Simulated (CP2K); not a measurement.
# CoSi: single point with PBE

The system is CoSi.

```
CELL_PARAMETERS angstrom
4.43800 0.00000 0.00000
0.00000 4.43800 0.00000
0.00000 0.00000 4.43800
ATOMIC_POSITIONS crystal
Co 0.86000 0.64000 0.36000
Co 0.64000 0.36000 0.86000
Co 0.36000 0.86000 0.64000
Co 0.14000 0.14000 0.14000
Si 0.15700 0.34300 0.65700
Si 0.34300 0.65700 0.15700
Si 0.65700 0.15700 0.34300
Si 0.84300 0.84300 0.84300
```

```yaml
Program: CP2K 2026.2
Task: single point
Functional: PBE
Potentials_or_basis: POTENTIAL_UZH Co GTH-PBE-q17, Si GTH-PBE-q4; DZVP-MOLOPT-PBE-GTH basis
Density_cutoff: 11565 eV
k_mesh: 5 × 5 × 5
Occupations: fermi-dirac, width 0.05 eV
Spin: collinear spin, ferrimagnetic start
Starting_moments: "[2.0, -1.0, 2.0, -1.0, 0.0, 0.0, 0.0, 0.0] μB"
```

```
Pressure          : -0.6 GPa
Largest force     : 0.281 eV/Å
Net moment        : 0.00 μB per cell
Absolute moment   : 0.00 μB per cell
Mulliken charges  : Co -0.02; Si +0.02 e
Hirshfeld charges : Co -0.11; Si +0.11 e
```

Forces in eV/Å, atoms in the order of the input:
```
Co  -0.162  0.162 -0.162
Co   0.162 -0.162 -0.162
Co  -0.162 -0.162  0.162
Co   0.162  0.162  0.162
Si   0.031 -0.031  0.031
Si  -0.031  0.031  0.031
Si   0.031  0.031 -0.031
Si  -0.031 -0.031 -0.031
```

Wall time 3.7 min on 1 thread of Arm Neoverse V2, with other jobs on the host, peak memory 1 GiB.

Caveat: the starting moments collapsed, and a magnetic state may lie lower; Mulliken charges move with the basis; the basis of atomic orbitals isn't converged, which shifts pressures, moduli and gaps.
